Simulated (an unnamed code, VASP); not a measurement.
## CdGeAs2 in VASP and in the unnamed code

```xyz
4
Lattice="4.1416 0.0000 0.0000 0.0000 4.1416 0.0000 0.0000 0.0000 6.1666" Properties=species:S:1:pos:R:3 pbc="T T T"
Cd    0.0000    0.0000    3.0833
Ge    2.0708    2.0708    0.0000
As    2.0708    0.0000    4.7206
As    0.0000    2.0708    1.4460
```

Alike in both runs: functional PBE; k mesh 10 × 10 × 8; occupations gaussian, width 0.1 eV; no spin polarisation.

The unnamed code relaxed the structure, and its values are those at the end. VASP's run is a single point on that final structure, the one shown.

```csv
,VASP,unnamed code
version,VASP 6.6.1,unnamed code
potentials or method,"VASP PAW PBE potentials, release 64 (Cd, Ge_d, As)","scalar-relativistic, plane waves, PAW"
plane-wave cutoff (eV),520,420
valence electrons in the cell,36,64
```

The unnamed code gave:

| Property | Result |
| --- | --- |
| gap on the k mesh at the Fermi level (eV) | none |
| pressure (GPa) | 0.0 |
| rms of the force components (eV/Å) | 0.002 |

Problem. Which values does VASP return?

Solution. gap on the k mesh at the Fermi level (eV): none; pressure (GPa): 0.2; rms of the force components (eV/Å): 0.006.

A gap of «none» marks a metal or a gap that the smearing closes. The two sets of potentials don't hold the same shells in valence.

Time and hardware:

|  | VASP | unnamed code |
| --- | --- | --- |
| wall time | not given | 97 s |
| run on | 1 core | 1 thread |
| processor | Intel Xeon Platinum 8488C (Sapphire Rapids) | Intel Xeon 6975P-C (Granite Rapids) |
| launch command | `mpirun -np 1 vasp_std > vasp.out` | `dft run input.yaml --threads 1 --pin off --max-ram 2560MiB --backend cpu --events-out ev --progress --plain --runs-dir out` |

Each run was timed once on a shared host, so it is rough. The unnamed code's time covers its whole relaxation, of 5 steps. The unnamed code was a development build. These times show the scale of the cost.
